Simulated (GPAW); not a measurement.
HgI2:

```
CELL_PARAMETERS angstrom
2.36680 -3.70415 0.00000
2.36680 3.70415 0.00000
0.00000 0.00000 13.94300
ATOMIC_POSITIONS crystal
Hg 0.34140 0.65860 0.50390
Hg 0.65860 0.34140 0.00390
I 0.59310 0.40690 0.37110
I 0.40690 0.59310 0.87110
I 0.08940 0.91060 0.63680
I 0.91060 0.08940 0.13680
```

Base run:

| Quantity | Value |
| --- | --- |
| Program | GPAW 26.7.0 |
| Functional | r2SCAN |
| Potentials or basis | GPAW PAW data sets (gpaw-data 1.2.1) |
| Cutoff | 600 eV |
| Basis | pw |
| k mesh | 5 × 5 × 2 |
| Occupations | fermi-dirac, width 0.05 eV |
| Spin | no spin polarisation |

Its results: band gap on the k mesh 2.52 eV, indirect (least direct gap 2.67 eV); pressure 1.2 GPa; largest force 0.293 eV/Å.

**Question.** The run is repeated on the same cell with these changes: functional from r2SCAN to PBEsol; potentials or basis from GPAW PAW data sets (gpaw-data 1.2.1) to PAW data sets generated in the run's folder for this functional. What comes out?

**Answer.** Band gap on the k mesh 2.16 eV, indirect (least direct gap 2.25 eV); pressure 0.1 GPa; largest force 0.217 eV/Å.

Caveats: spin-orbit coupling is left out, which moves the levels of the heavy elements; the mesh misses the band edges, which the band path finds closer together; the PAW data sets were made with another functional, which shifts forces and pressure a little (some runs); this functional lacks dispersion, which binds the layers, so the pressure and a relaxed spacing across them are unreliable (some runs).

Wall time of the runs with 6 atoms in the input: PBEsol band structure, 2.6 min on 4 MPI ranks of AMD EPYC 7R43 (Zen 3); r2SCAN band structure, 6.3 min on 4 MPI ranks of Intel Xeon 6975P-C (Granite Rapids). This isn't a like-for-like benchmark. The hosts were shared with other jobs.
